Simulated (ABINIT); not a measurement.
Crystal: WC.

```
W C
1.0
     0.00000    2.19268    2.19268
     2.19268    0.00000    2.19268
     2.19268    2.19268    0.00000
W C
1 1
Cartesian
  0.0000 0.0000 0.0000
  2.1927 2.1927 2.1927
```

Measurements of this composition are mostly on another form, of space group No. 187.

Base run:

```yaml
Program: ABINIT 10.8.3 (patched build)
Functional: revPBE
Potentials_or_basis: JTH PAW PBE v2.0
Cutoff: 626 eV
k_mesh: 10 × 10 × 10
Occupations: fermi-dirac, width 0.05 eV
Spin: no spin polarisation
```

Its results: band gap on the k mesh none (metal or under the smearing width); pressure 1.9 GPa.

After a change of settings the same cell gave: band gap on the k mesh none (metal or under the smearing width); pressure 11.8 GPa. Which change was it?
A. functional from revPBE to BLYP
B. functional from revPBE to PBEsol
C. functional from revPBE to RPBE
D. functional from revPBE to PW91

A.

Caveats: the PAW data sets were made with another functional, which shifts forces and pressure a little.

Time and hardware: 11 timed runs behind this (inputs of 2 atoms) took 24 to 90 s of wall time each (median 30 s), on one thread of Arm Neoverse V1. For example: WC single point, 27 s; PW91 single point, 40 s. The times give a sense of scale, and aren't a controlled comparison. The hosts were shared, so the times are rough.
